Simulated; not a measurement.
**Coordination and Ti-49 quadrupole coupling in Ti₈C₅**

Cell: a computed structure from the Materials Project (it need not be an observed phase), ions relaxed with PBE at fixed cell.

Space group R-3m:H (No. 166); a = 6.1284, c = 14.8397 Å, γ = 120.00°.

```
site  Wyckoff  site symmetry       x       y       z
 Ti1      18h             .m  0.8287  0.1713  0.4210
 Ti7       6c             3m  0.0000  0.0000  0.2445
  C9       9d           .2/m  0.8333  0.6667  0.1667
 C12       3b            -3m  0.0000  0.0000  0.5000
 C13       3a            -3m  0.0000  0.0000  0.0000
```

One atom of each set is listed; the run and its k-mesh use a cell of 13 atoms with edges of 6.08, 6.08, 6.08 Å.

The numbers come from a DFT calculation (PBE, plane waves and PAW (field gradients read without the response of the frozen cores, which leaves them typically 4 to 6 % off), scalar-relativistic, 420 eV cutoff, Γ-centred 7×7×7 k-points, Fermi–Dirac smearing 0.05 eV).

Q(Ti-49) = 247.0 mb.

**Question.** Order the Ti environments from the weakest to the strongest quadrupole coupling.
A. Ti7: 3 C at 2.11 Å
B. Ti1: 4 C at 2.10–2.16 Å

**Answer.** A (5.77 MHz, η = 0.00), B (25.3 MHz, η = 0.23).

An axis of threefold or higher order runs through Ti7, so V_zz lies along it and η is zero.

The run finds no gap above 0.1 eV (a metal, or nearly one), so the gradients can move by 10 % or more with the k-mesh.

Cost: the run behind this (13 atoms in its input) took 46 s of wall time on one thread of AMD EPYC 9R14 (Zen 4), with a peak memory of 0.77 GiB. Launch command: `dft run input.yaml --threads 1 --pin off --max-ram 3072MiB --backend cpu --events-out ev --progress --plain --runs-dir out`. The host was shared with other jobs. The program was a development build.
